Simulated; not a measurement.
Calculated ⁵¹V NMR of the central transition for VO2F

Cell: a Materials Project structure (computed, not necessarily an observed phase), taken as it stands.

Space group P2_12_12_1 (No. 19); a = 5.0634, b = 5.1134, c = 8.4254 Å.

| site | Wyckoff | site symmetry | x | y | z |
| --- | --- | --- | --- | --- | --- |
| V | 4a | 1 | 0.1305 | 0.6222 | 0.1310 |
| O5 | 4a | 1 | 0.0798 | 0.8969 | 0.2550 |
| O6 | 4a | 1 | 0.9568 | 0.6602 | 0.9652 |
| F | 4a | 1 | 0.1205 | 0.6254 | 0.6150 |

One atom of each set is listed.

All values are calculated (DFT, r2SCAN, plane waves and PAW, scalar-relativistic, 500 eV cutoff, Γ-centred 5×5×3 k-points, Fermi–Dirac smearing 0.02 eV), not measured.

⁵¹V has I = 7/2 and Q = -52.00 mb (Pyykkö 2018); at 7.05 T its Larmor frequency is ν₀ = 79.1 MHz. Only the quadrupole interaction is simulated: positions count from each site's isotropic chemical shift, and J coupling is left out, as are shift anisotropy and dipolar coupling, which fast spinning averages.

**Question.** Simulate the second-order pattern (fast magic-angle spinning, Gaussian broadening 0.3 kHz) of site V (4 O at 1.66–2.15 Å, 1 F at 1.79 Å).

**Answer.** The calculation gives C_Q = -7.30 MHz and η = 0.81, so ν_Q = 0.521 MHz and the centre of gravity lies at -26.5 ppm (-2.10 kHz).

(offset (kHz), height): (-5.043, 0), (-4.906, 1), (-4.770, 4), (-4.633, 8), (-4.496, 11), (-4.360, 16), (-4.223, 20), (-4.086, 22), (-3.950, 23), (-3.813, 23), (-3.676, 24), (-3.540, 26), (-3.403, 27), (-3.266, 28), (-3.130, 30), (-2.993, 33), (-2.856, 38), (-2.720, 54), (-2.583, 82), (-2.446, 100), (-2.310, 99), (-2.173, 95), (-2.036, 94), (-1.900, 84), (-1.763, 71), (-1.626, 61), (-1.490, 55), (-1.353, 50), (-1.216, 47), (-1.080, 44), (-0.943, 41), (-0.806, 39), (-0.670, 37), (-0.533, 35), (-0.396, 34), (-0.260, 32), (-0.123, 25), (0.014, 12), (0.150, 3), (0.287, 0)

At this cell the r2SCAN pressure is -9 GPa, so with r2SCAN the cell would shrink if it were relaxed. The entry's cell may itself be off. The largest force is 1.6 eV/Å, so the atoms aren't at the calculated equilibrium and relaxing them would move these values.

Hardware: 1 thread of Intel Xeon Platinum 8259CL CPU @ 2.50GHz (Skylake/Cascade Lake) (x86_64; 16 cores open to the job, memory cap 2.5 GiB, no GPU), a shared host with a load of 0.2 a core. Wall time 69 s, CPU time 69 s, peak memory 0.97 GiB.
